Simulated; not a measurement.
**ZnH4N2O8 and a variant**

Base: an entry of the Crystallography Open Database (COD), its atoms then relaxed with PBE in this cell.

```
Zn H N O
1.0
     5.75400    0.00000    0.00000
     0.00000    5.97800    0.00000
    -0.15382    0.00000    8.55562
Zn H N O
2 8 4 16
Direct
  0.50000 0.00000 0.50000
  0.50000 0.50000 0.00000
  0.68491 0.32815 0.38733
  0.31509 0.82815 0.11267
  0.31509 0.67185 0.61267
  0.68491 0.17185 0.88733
  0.90144 0.21666 0.46927
  0.09856 0.71666 0.03073
  0.09856 0.78334 0.53073
  0.90144 0.28334 0.96927
  0.24773 0.34486 0.29724
  0.75227 0.84486 0.20276
  0.75227 0.65514 0.70276
  0.24773 0.15514 0.79724
  0.07075 0.41843 0.23456
  0.92925 0.91843 0.26544
  0.92925 0.58157 0.76544
  0.07075 0.08157 0.73456
  0.44952 0.37842 0.24093
  0.55048 0.87842 0.25907
  0.55048 0.62158 0.75907
  0.44952 0.12158 0.74093
  0.23468 0.23021 0.42368
  0.76532 0.73021 0.07632
  0.76532 0.76979 0.57632
  0.23468 0.26979 0.92368
  0.73697 0.25483 0.48499
  0.26303 0.75483 0.01501
  0.26303 0.74517 0.51501
  0.73697 0.24517 0.98499
```

Atoms are numbered from 1 in the order listed; like atoms form one site, named after its first atom.

Method: Kohn–Sham DFT, PBE, plane waves and PAW, scalar-relativistic, 420 eV cutoff, Γ-centred 4×4×3 k-points, Fermi–Dirac smearing 0.02 eV.

Task: Variant: x compressed by 3 %, ions relaxed. What happens to the gradients (10²¹ V/m²)?

Result: 

```json
{"site": "Zn", "atoms": "1, 2", "V_zz base": "-5.65", "η base": "0.32", "V_zz variant": "-6.49", "η variant": "0.32"}
{"site": "H3", "atoms": "3, 4, 5, 6", "V_zz base": "3.48", "η base": "0.11", "V_zz variant": "3.46", "η variant": "0.10"}
{"site": "H7", "atoms": "7, 8, 9, 10", "V_zz base": "3.50", "η base": "0.11", "V_zz variant": "3.36", "η variant": "0.11"}
{"site": "N", "atoms": "11, 12, 13, 14", "V_zz base": "-1.52", "η base": "0.75", "V_zz variant": "-1.54", "η variant": "0.73"}
{"site": "O15", "atoms": "15, 16, 17, 18", "V_zz base": "-20.5", "η base": "0.90", "V_zz variant": "-20.5", "η variant": "0.90"}
{"site": "O19", "atoms": "19, 20, 21, 22", "V_zz base": "21.5", "η base": "0.49", "V_zz variant": "21.4", "η variant": "0.51"}
{"site": "O23", "atoms": "23, 24, 25, 26", "V_zz base": "21.6", "η base": "0.48", "V_zz variant": "21.7", "η variant": "0.47"}
{"site": "O27", "atoms": "27, 28, 29, 30", "V_zz base": "-12.64", "η base": "0.74", "V_zz variant": "-12.35", "η variant": "0.73"}
```

The largest change of V_zz is on Zn, from -5.65 to -6.49. In per cent, |V_zz| changes by +15 on Zn, -4 to 0 on H, +2 on N, -2 to 0 on O (all sites that start above 0.5).

The lattice is static: at room temperature water may turn and average the couplings of its hydrogen.

Of two timed runs behind this (inputs of 30 atoms), the shorter took 73 s of wall time and the longer 2.1 min, on 4 threads of Arm Neoverse V1. Launch command: `dft run input.yaml --threads 4 --pin off --max-ram 8192MiB --backend cpu --events-out ev --progress --plain --runs-dir out`. The hosts were shared, so the times are rough. The program was a development build.
